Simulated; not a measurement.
## Property card for MoPbO₄

Theory: DFT PBE+D3(BJ), scalar-relativistic, plane waves, PAW.

Settings: cutoff 420 eV, Γ-centred mesh 6×6×6 on the computed 12-atom cell, Gaussian smearing of 0.02 eV; no spin polarisation.

The structure is relaxed at this level of theory with its symmetry kept. Whether it is the stable form of this composition wasn't checked.

```yaml
crystal:
  lattice:
    - [-2.73135, 2.73135, 6.07679]
    - [2.73135, -2.73135, 6.07679]
    - [2.73135, 2.73135, -6.07679]
  atoms:
    - { symbol: Mo, position: [0.25000, 0.75000, 0.50000] }
    - { symbol: Mo, position: [0.50000, 0.50000, 0.00000] }
    - { symbol: Pb, position: [0.75000, 0.25000, 0.50000] }
    - { symbol: Pb, position: [0.00000, 0.00000, 0.00000] }
    - { symbol: O, position: [0.03097, 0.90367, 0.59669] }
    - { symbol: O, position: [0.65367, 0.55698, 0.37270] }
    - { symbol: O, position: [0.30698, 0.43428, 0.40331] }
    - { symbol: O, position: [0.18428, 0.28097, 0.62730] }
    - { symbol: O, position: [0.71903, 0.34633, 0.90331] }
    - { symbol: O, position: [0.09633, 0.69302, 0.12730] }
    - { symbol: O, position: [0.44302, 0.81572, 0.09669] }
    - { symbol: O, position: [0.56572, 0.96903, 0.87270] }
```

```json
{
  "Space group": "I4_1/a (No. 88)",
  "Volume per atom": "15.11 Å³",
  "Kohn–Sham band gap": "2.69 eV, indirect from (-0.031, 0.031, 0.375) to (0.219, -0.219, 0.260) (the valley at N lies within 0.03 eV, so the order isn't resolved)",
  "Löwdin character of the top 1 eV of the valence band": "O 2p 87 %, Pb 6s 8 %",
  "Löwdin character of the lowest 1 eV of the conduction band": "Mo 4d 52 %, O 2p 32 %, Pb 6p 11 %",
  "Electron masses at the edge by Cartesian direction of the standard setting (m_e; degenerate bands sorted by energy; no spin-orbit coupling)": "x: 1.2; y: 0.50; z: 9.3",
  "Hole masses at the edge by Cartesian direction of the standard setting (m_e; degenerate bands sorted by energy; no spin-orbit coupling)": "x: 1.0; y: 1.3; z: 2.6",
  "Electronic dielectric constant xx, yy, zz of the standard setting (independent particles)": "6.3, 6.3, 5.8"
}
```

Spin-orbit coupling is left out, which matters for the bands of heavy elements.

A ferromagnetic start lost its moments in a first run, so spin was left out; other magnetic orders weren't tried.

Cost: 12 runs of about 28 core-minutes in all, on Intel Xeon Platinum 8488C (Sapphire Rapids) (shared hosts).